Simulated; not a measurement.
# MoSe2: one candidate structure

Where does MoSe2 go from the start given, structure listed in a database for this formula (P6_3/mmc, No. 194)?

Method: DFT PBE, scalar-relativistic, plane waves, PAW.

1 further run of the same task is left out (it didn't finish).

### Step 1. The system as given

Symmetry: P6_3/mmc, No. 194, hexagonal system. The conventional cell has a = 3.322 Å, b = 3.322 Å, c = 13.543 Å, α = 90.00°, β = 90.00°, γ = 120.00°. Around Mo (site symmetry -6m2) lie 6 Se at 2.53 Å. Se (site symmetry 3m) has 3 Mo at 2.53 Å as nearest neighbours.

Coordinates:

```xyz
6
Lattice="3.3223 0.0000 0.0000 -1.6611 2.8772 0.0000 0.0000 0.0000 13.5430" Properties=species:S:1:pos:R:3 pbc="T T T"
Mo    1.6611    0.9591   10.1572
Mo    0.0000    1.9181    3.3857
Se    0.0000    1.9181   11.8125
Se    1.6611    0.9591    5.0410
Se    0.0000    1.9181    8.5020
Se    1.6611    0.9591    1.7305
```

### Step 2. Quick check of gap, pressure and forces

input.yaml

```yaml
crystal:
  lattice:
    - [3.3222601882, 0.0, 0.0]
    - [-1.6611300941, 2.877161721, 0.0]
    - [0.0, 0.0, 13.54295655]
  atoms:
    - { symbol: Mo, position: [0.66666667, 0.33333333, 0.75], spin: 1.0 }
    - { symbol: Mo, position: [0.33333333, 0.66666667, 0.25], spin: 1.0 }
    - { symbol: Se, position: [0.33333333, 0.66666667, 0.87222232] }
    - { symbol: Se, position: [0.66666667, 0.33333333, 0.37222232] }
    - { symbol: Se, position: [0.33333333, 0.66666667, 0.62777768] }
    - { symbol: Se, position: [0.66666667, 0.33333333, 0.12777768] }
basis:
  ecutwfc: 420
kpoints:
  mp_grid: { grid: [6, 6, 2] }
hamiltonian:
  xc: pbe
scf:
  occupations: { method: gaussian, width: 0.1 }
  lower_state_search: "off"
output:
  forces: true
  stress: true
  eigenvalues: true
  populations: true
magnetization:
  spin_polarized: true
```

Started as:

```bash
$ dft run input.yaml --threads 1 --pin off --max-ram 2560MiB --backend cpu --events-out ev --progress --plain --runs-dir out
```

What it wrote:

```text
Warning: RAYON_NUM_THREADS=1 ignored (pool sized by the plan → 1); use --threads N
Engine: dft, x86_64-unknown-linux-gnu
Pseudopotentials: kind: paw
Pseudopotential: Mo, paw, valence charge 14, recommended cutoff 420 eV (normal), Mo.paw
Pseudopotential: Se, paw, valence charge 16, recommended cutoff 420 eV (normal), Se.paw
Functional definition: PBE
  parameter kappa = 0.804
  parameter beta = 0.06672455060314922
  exchange = pbe_x(kappa = kappa, mu = beta*pi^2/3)
  correlation = pbe_c(beta = beta)
Crystal: 6 atoms, lattice volume = 129.453 Å³
Basis set: ecut = 420 eV, 2541 PW (Γ), exchange–correlation on 48×48×192 points (8 copies of the dense FFT grid, shifted against one another)
Bands: 57, of which v1, the nominal top of the filled ones, is band 46 counted from 1 (45 counted from 0)
Symmetry: 24 space group operations
Space group: P63/mmc (ITA 194), of the structure as read, at distance tolerance 5.1e-5 Å
Magnetic group: BNS 194.263 (UNI 1493), of the structure as read, at distance tolerance 5.1e-5 Å
k-points: 14 of 72
Non-local potential: Mo, projectors of the file, l = 0: 3, l = 1: 2, l = 2: 2, l = 3: 1
Non-local potential: Se, projectors of the file, l = 0: 2, l = 1: 2, l = 2: 3, l = 3: 1
PAW form: soft (Blöchl's): semilocal exchange-correlation on the pseudo side does not see the compensation charge
PAW one-centre angular grid: Mo, 590 points (default); XC on 64 Gauss nodes
PAW one-centre angular grid: Se, 590 points (default); XC on 64 Gauss nodes
Initial density: superposition of atomic densities (chi_scale 0.1, normalization cell)
Starting moments: Σ|m| = 2 μB on 2 of 6 sites
Initial wavefunctions: pseudopotential atomic-orbital guess
Functional: x = pbe(κ = 0.804, μ = 0.2195149727645171), c = pbe(β = 0.06672455060314922)
SCF iter   1: F=—  HF=-31794.153116 eV  |F-HF|=—  |Δ(HF+E_count)|=         —  Δρ=5.48e-2 (↑5.48e-2 ↓2.37e-2)  dr2=9.15e0  dr2_m=7.15e-1  M=0.000 μB ∫|m|=0.537 μB  β_m=0.30  ethr=3.10e-3  ⟨swp⟩=6.3  Hψ=5665  notcnv=0
preconditioner: auto → Resta (q_TF=auto, 2.577 Å⁻¹)  ε∞=5.3  [insulator: Δε(μ)=0.594 eV  Ē_g=9.402 eV  σ=0.100 eV  W_gap=1.00  n_scr=40 (ndim 8)  ℏωp=19.6 eV  f_vac=0.070  D(μ)=0.00/eV (n_scr^D=0)  ε∞_Penn≈5.3]
spin=Collinear: Resta preconditioning applied to the charge; magnetization (m = ρ↑ − ρ↓) channel mixes plain (no charge-response kernel on spin).
SCF iter   2: F=—  HF=-31792.722642 eV  |F-HF|=—  |Δ(HF+E_count)|=    1.43e0  Δρ=2.83e-2 (↑2.83e-2 ↓1.73e-2)  dr2=1.57e0  dr2_m=3.57e-1  M=0.000 μB ∫|m|=0.498 μB  β_m=0.30  ethr=3.10e-3  ⟨swp⟩=2.2  Hψ=2495  notcnv=0  defer=76
SCF iter   3: F=—  HF=-31792.504772 eV  |F-HF|=—  |Δ(HF+E_count)|=   2.18e-1  Δρ=1.60e-2 (↑1.60e-2 ↓1.48e-2)  dr2=6.95e-1  dr2_m=1.89e-1  M=0.000 μB ∫|m|=0.421 μB  β_m=0.30  ethr=1.71e-3  ⟨swp⟩=2.0  Hψ=1928  notcnv=0  defer=76
SCF iter   4: F=—  HF=-31792.392849 eV  |F-HF|=—  |Δ(HF+E_count)|=   1.12e-1  Δρ=1.06e-2 (↑1.06e-2 ↓8.66e-3)  dr2=5.66e-2  dr2_m=1.03e-1  M=0.000 μB ∫|m|=0.340 μB  β_m=0.30  ethr=7.56e-4  ⟨swp⟩=2.0  Hψ=2187  notcnv=0  defer=78
SCF iter   5: F=—  HF=-31792.406350 eV  |F-HF|=—  |Δ(HF+E_count)|=   1.35e-2  Δρ=7.72e-3 (↑6.32e-3 ↓7.72e-3)  dr2=1.41e-2  dr2_m=5.65e-2  M=0.000 μB ∫|m|=0.278 μB  β_m=0.30  ethr=6.16e-5  ⟨swp⟩=1.5  Hψ=1906  notcnv=0  defer=78
SCF iter   6: F=—  HF=-31792.418448 eV  |F-HF|=—  |Δ(HF+E_count)|=   1.21e-2  Δρ=5.69e-3 (↑5.69e-3 ↓4.70e-3)  dr2=3.19e-3  dr2_m=3.18e-2  M=0.000 μB ∫|m|=0.224 μB  β_m=0.30  ethr=1.53e-5  ⟨swp⟩=2.4  Hψ=2424  notcnv=0  defer=78
SCF iter   7: F=—  HF=-31792.424515 eV  |F-HF|=—  |Δ(HF+E_count)|=   6.07e-3  Δρ=3.92e-3 (↑3.89e-3 ↓3.92e-3)  dr2=6.61e-4  dr2_m=1.80e-2  M=0.000 μB ∫|m|=0.182 μB  β_m=0.30  ethr=3.47e-6  ⟨swp⟩=2.0  Hψ=2286  notcnv=0  defer=78
Mixer restart at iter 7: flushing history
spin-set hold released at iteration 7 (site moments contracting): the magnetisation degrees of freedom join the quasi-Newton model from the next iteration; the mixer history was flushed
SCF iter   8: F=—  HF=-31792.428265 eV  |F-HF|=—  |Δ(HF+E_count)|=   3.75e-3  Δρ=2.99e-3 (↑2.99e-3 ↓2.93e-3)  dr2=3.64e-4  dr2_m=1.03e-2  M=0.000 μB ∫|m|=0.147 μB  β_m=0.65  ethr=7.18e-7  ⟨swp⟩=2.1  Hψ=1914  notcnv=0  defer=78
SCF iter   9: F=—  HF=-31792.434284 eV  |F-HF|=—  |Δ(HF+E_count)|=   6.02e-3  Δρ=4.88e-4 (↑1.73e-4 ↓4.88e-4)  dr2=7.80e-4  dr2_m=9.43e-5  M=0.000 μB ∫|m|=0.028 μB  β_m=0.60  ethr=3.96e-7  ⟨swp⟩=2.8  Hψ=2924  notcnv=0  defer=78
SCF iter  10: F=—  HF=-31792.434287 eV  |F-HF|=—  |Δ(HF+E_count)|=   2.33e-6  Δρ=2.31e-4 (↑2.31e-4 ↓1.66e-4)  dr2=3.21e-5  dr2_m=4.42e-5  M=0.000 μB ∫|m|=0.019 μB  β_m=0.80  ethr=3.96e-7  ⟨swp⟩=2.4  Hψ=2272  notcnv=0  defer=78
SCF iter  11: F=—  HF=-31792.434382 eV  |F-HF|=—  |Δ(HF+E_count)|=   9.53e-5  Δρ=5.93e-5 (↑5.40e-5 ↓5.93e-5)  dr2=5.56e-6  dr2_m=3.35e-6  M=0.000 μB ∫|m|=0.006 μB  β_m=0.88  ethr=3.49e-8  ⟨swp⟩=2.4  Hψ=2921  notcnv=0  defer=78
SCF iter  12: F=—  HF=-31792.434395 eV  |F-HF|=—  |Δ(HF+E_count)|=   1.27e-5  Δρ=9.19e-6 (↑7.34e-6 ↓9.19e-6)  dr2=6.78e-7  dr2_m=1.07e-8  M=0.000 μB ∫|m|=0.000 μB  β_m=0.77  ethr=6.04e-9  ⟨swp⟩=2.1  Hψ=2753  notcnv=0  defer=78
SCF iter  13: F=—  HF=-31792.434395 eV  |F-HF|=—  |Δ(HF+E_count)|=   2.66e-7  Δρ=5.01e-6 (↑4.87e-6 ↓5.01e-6)  dr2=1.91e-7  dr2_m=1.15e-8  M=0.000 μB ∫|m|=0.000 μB  β_m=0.88  ethr=7.37e-10  ⟨swp⟩=2.0  Hψ=2743  notcnv=0  defer=78
iter 14 did not close the SCF: its close was put off for a magnetic moment that had not settled (scf_convergence_deferred on its scf_iter line)
SCF iter  14: F=-31792.434395 eV  HF=-31792.434395 eV  |F-HF|=6.54e-9  |Δ(HF+E_count)|=   3.85e-7  Δρ=9.88e-7 (↑9.61e-7 ↓9.88e-7)  dr2=2.33e-9  dr2_m=7.50e-10  M=0.000 μB ∫|m|=0.000 μB  β_m=0.94  ethr=1.09e-10  ⟨swp⟩=10.5  Hψ=6106  notcnv=0
SCF iter  15: F=-31792.434395 eV  HF=-31792.434395 eV  |F-HF|=6.91e-11  |Δ(HF+E_count)|=   8.00e-9  Δρ=1.33e-7 (↑1.22e-7 ↓1.33e-7)  dr2=3.85e-11  dr2_m=1.06e-11  M=0.000 μB ∫|m|=0.000 μB  ethr=2.53e-12  ⟨swp⟩=1.3  Hψ=4556  notcnv=0
WARN: the starting moments were not kept: the SCF closed with an absolute magnetisation of 7.3e-6 μB, where they sum to 2 μB in size (2 sites). That is at most 0.1 of that sum. Measured as dr2_m measures the in/out step, that magnetisation stands 2.0e-12 eV from none, at or under the dr2_threshold of 1.0e-7 eV: it is no larger than a step whose dr2_m would equal this threshold. The system may hold no moment; this SCF shows only that its start led to no more than that. To try another start: raise the starting moments (crystal.atoms[].spin, magnetization.per_species, magnetization.initial_magnetization, or on a non-collinear deck that types none of these the spinor_matrix: blocks that start its atoms; where the total moment is fixed, keep their sum and leave initial_magnetization as it is; typed ones take the place of any that the run laid by itself, positive ones on a crystal's lanthanoids without a Hubbard term where scf.initial_density.shell_occupations: [] is typed) or, if the notice of its spin-set hold's release reads "site moments contracting" or "site moments show no strong build", lengthen the hold (scf.mixing.spin_hold: { on: { confirm: 4 } }). Each may lead to a state that holds a moment. A second SCF, from the converged charge density, with the starting moments and any scf.initial_density.shell_occupations laid on it anew, would have followed, and was not run: the deck does not ask for one (magnetization.retry_lost_moments is false, the default). To let it run, set magnetization.retry_lost_moments: true and run the deck again, where that key's refused combinations let it; where memory then withholds it, that run's warning says so.
SCF 1 converged in 15 iterations: F = -31792.434395 eV  dr2 = 3.85e-11
SCF converged after 15 iterations
Magnetization: 0.0000 μB (46.0000 up, 46.0000 down)
Absolute magnetization: 0.0000 μB (∫|ρ↑−ρ↓|, with the PAW one-centre terms)
Spin contamination: 0.0000 ħ² per cell (⟨S²⟩ above its minimum at these occupations)
Per-site moments (μB) at R_I (Å): [(-6.902791807315776e-7, 1.0450991227648339), (-6.902791807878491e-7, 1.0450991227648336), (5.432007982970769e-7, 1.0450991227648339), (5.432007985835987e-7, 1.0450991227648339), (5.432007984500791e-7, 1.0450991227648339), (5.432007985250466e-7, 1.0450991227648336)]
Free energy (F): -31792.434395 eV
Harris-Foulkes:  -31792.434395 eV  (|F-HF|=6.91e-11)
Internal energy: -31792.434395 eV  (E = F + TS)
E sigma→0 (E₀):  -31792.434395 eV
Fermi energy:    11.724894 eV
--- Per-component energies (eV) ---
  E_band       = -1729.925486
  E_kinetic    = 1357.607672
  E_local      = -12878.630034  (includes V_loc(G=0)·N_el)
  E_nonlocal   = -2095.793993
  E_hartree    = 6076.254043
  E_xc         = -785.088294
  E_vxc        = -852.506640  (∫ρ·V_xc dr)
  E_paw        = -14048.352805  (= ΣΔE_a)
  E_vpaw       = 586.891787  (= ΣTr[D̂ρ^β])
  E_aug_tail   = -0.002248  (compensation charges beyond the density's cutoff)
  E_ewald      = -9418.428736
  E_smearing   = -0.000000  (= −TS)
  E_closure    = 0.000000  (closes the sum)
  Σ components = -31792.434395   (vs F -31792.434395, Δ=0.00e0)
--- Forces (eV/Å), atoms counted from 1 ---
  atom   1  Mo     0.00000000     0.00000000     0.00000000
  atom   2  Mo    -0.00000000     0.00000000     0.00000000
  atom   3  Se     0.00000000    -0.00000000     0.18251435
  atom   4  Se     0.00000000     0.00000000     0.18251435
  atom   5  Se     0.00000000    -0.00000000    -0.18251435
  atom   6  Se     0.00000000     0.00000000    -0.18251435
  max |Σ_I F_I| component: 5.55e-17 eV/Å
--- Stress (GPa, compression-positive) ---
        0.659729       0.000000      -0.000000
       -0.000000       0.659729       0.000000
       -0.000000       0.000000       2.333253
  P = ⅓ Tr σ = 1.2176 GPa (12.176 kbar)
--- Band table (eV; the first three rows and the last of 28) ---
  k-point 0 ↑: bands = ["-49.9115", "-49.9115", "-36.4565", "-36.4565", "-36.4565", "-36.4565", "-36.4561", "-36.4561", "-36.4561", "-36.4561", "-36.4172", "-36.4172", "-36.4171", "-36.4171", "-36.4162", "-36.4162", "-36.4161", "-36.4161", "-36.4018", "-36.4017", "-36.3995", "-36.3994", "-24.0546", "-24.0546", "-23.8940", "-23.8940", "-23.8940", "-23.8940", "-3.3548", "-3.2046", "-2.3659", "-2.1339", "5.1354", "5.8826", "8.3008", "8.7206", "8.7206", "8.7285", "8.7285", "9.7017", "9.7017", "9.7250", "9.7250", "10.1825", "10.3647", "11.2020", "13.7256", "13.7256", "13.7605", "13.7605", "13.9491", "13.9491", "14.0534", "14.0534", "16.3100", "16.8997", "18.9849"]
  k-point 1 ↑: bands = ["-49.9115", "-49.9115", "-36.4565", "-36.4565", "-36.4565", "-36.4565", "-36.4561", "-36.4561", "-36.4561", "-36.4561", "-36.4172", "-36.4172", "-36.4172", "-36.4172", "-36.4162", "-36.4162", "-36.4162", "-36.4162", "-36.4018", "-36.4018", "-36.3995", "-36.3995", "-24.0546", "-24.0546", "-23.8940", "-23.8940", "-23.8940", "-23.8940", "-3.2874", "-3.2874", "-2.2428", "-2.2428", "5.4557", "5.4557", "8.7245", "8.7245", "8.7245", "8.7245", "9.0660", "9.0660", "9.7134", "9.7134", "9.7134", "9.7134", "11.0061", "11.0061", "13.7388", "13.7388", "13.7388", "13.7388", "14.0053", "14.0053", "14.0053", "14.0053", "16.6347", "16.6347", "19.1501"]
  k-point 2 ↑: bands = ["-49.9063", "-49.9063", "-36.4563", "-36.4563", "-36.4562", "-36.4562", "-36.4555", "-36.4555", "-36.4552", "-36.4552", "-36.4174", "-36.4173", "-36.4173", "-36.4172", "-36.4167", "-36.4166", "-36.4163", "-36.4162", "-36.4014", "-36.4013", "-36.3990", "-36.3989", "-24.0413", "-24.0412", "-23.9551", "-23.9551", "-23.9079", "-23.9079", "-2.9966", "-2.8522", "-2.1631", "-1.9553", "5.5590", "6.2883", "7.7997", "7.8711", "7.9120", "8.5374", "9.0681", "9.0893", "9.1786", "9.2122", "9.6623", "10.3300", "10.3740", "10.6790", "12.8577", "13.1554", "13.3606", "13.4498", "13.4603", "13.5898", "14.1618", "14.2736", "17.6675", "18.3760", "19.5354"]
  k-point 13 ↓: bands = ["-49.8880", "-49.8880", "-36.4547", "-36.4547", "-36.4539", "-36.4539", "-36.4538", "-36.4538", "-36.4536", "-36.4536", "-36.4186", "-36.4186", "-36.4178", "-36.4178", "-36.4172", "-36.4172", "-36.4167", "-36.4167", "-36.3998", "-36.3998", "-36.3973", "-36.3973", "-24.0769", "-24.0769", "-24.0449", "-24.0449", "-23.9942", "-23.9942", "-1.3188", "-1.3188", "-1.1942", "-1.1942", "5.9025", "5.9025", "6.4086", "6.4086", "6.9639", "6.9639", "7.3934", "7.3934", "8.0944", "8.0944", "8.8181", "8.8181", "10.8984", "10.8984", "12.3330", "12.3330", "13.5136", "13.5136", "13.9641", "13.9641", "15.1774", "15.1774", "17.4638", "17.4638", "18.0834"]
--- Löwdin populations: 6 sites ---
  site symbol       q [e]    m [muB]
     0     Mo     13.7511    -0.0000
     1     Mo     13.7511    -0.0000
     2     Se     16.0406     0.0000
     3     Se     16.0406     0.0000
     4     Se     16.0406     0.0000
     5     Se     16.0406     0.0000
  spilling = 0.003644 (of n_electrons = 92.000000)
```

It took 16 s on 1 thread of Intel Xeon Platinum 8375C at 2.90GHz (Ice Lake), shared host; peak memory 0.56 GiB.

Site by site:

```
atom  Löwdin electrons
 Mo1             13.75
 Mo2             13.75
 Se3             16.04
 Se4             16.04
 Se5             16.04
 Se6             16.04
```

The Löwdin counts miss 0.34 of the 92 electrons, which the atomic orbitals do not span, so they are no charges.

The probe gives pressure 1.2 GPa, largest force 0.18 eV/Å, gap on this mesh 1.06 eV. The gap decides the next run's mesh: 12×12×2 points and a smearing of 0.02 eV.

[end of part 1 of 3]
